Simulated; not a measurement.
InGaN2:

```xyz
4
Lattice="3.3993 0.0000 0.0000 -1.6996 2.9439 0.0000 0.0000 0.0000 5.5516" Properties=species:S:1:pos:R:3 pbc="T T T"
In    0.0000    0.0000    5.5427
Ga    1.6996    0.9813    2.7500
N     0.0000    0.0000    3.3433
N     1.6996    0.9813    0.8084
```

The cell comes from a database or a generator and needn't be the stable form of this composition.

Base run:

* Program: an electronic-structure code
* Functional: PBEsol
* Potentials or basis: all-electron LAPW, scalar-relativistic
* Cutoff: 393 eV (chosen from the basis error)
* Basis error allowed: 0.002 eV/atom
* k mesh: 9 × 9 × 5
* Occupations: fermi-dirac, width 0.05 eV
* Spin: no spin polarisation

Its results: band gap on the k mesh 0.19 eV, direct; pressure -5.2 GPa; largest force 0.062 eV/Å.

The run is repeated on the same cell with these changes: functional from PBEsol to LDA. What comes out?

Band gap on the k mesh 0.22 eV, direct; pressure -9.3 GPa; largest force 0.067 eV/Å.

LDA binds more tightly than PBEsol, so the same cell stands under less pressure.

Caveats: spin-orbit coupling is left out, which moves the levels of the heavy elements.

Wall-clock times with 4 atoms in the input: LDA band structure, 37 s; PBEsol band structure, 38 s. They ran on 2 threads of AMD EPYC 7R43 (Zen 3). This isn't a like-for-like benchmark. The hosts were shared, so the times are rough. The program was a development build.
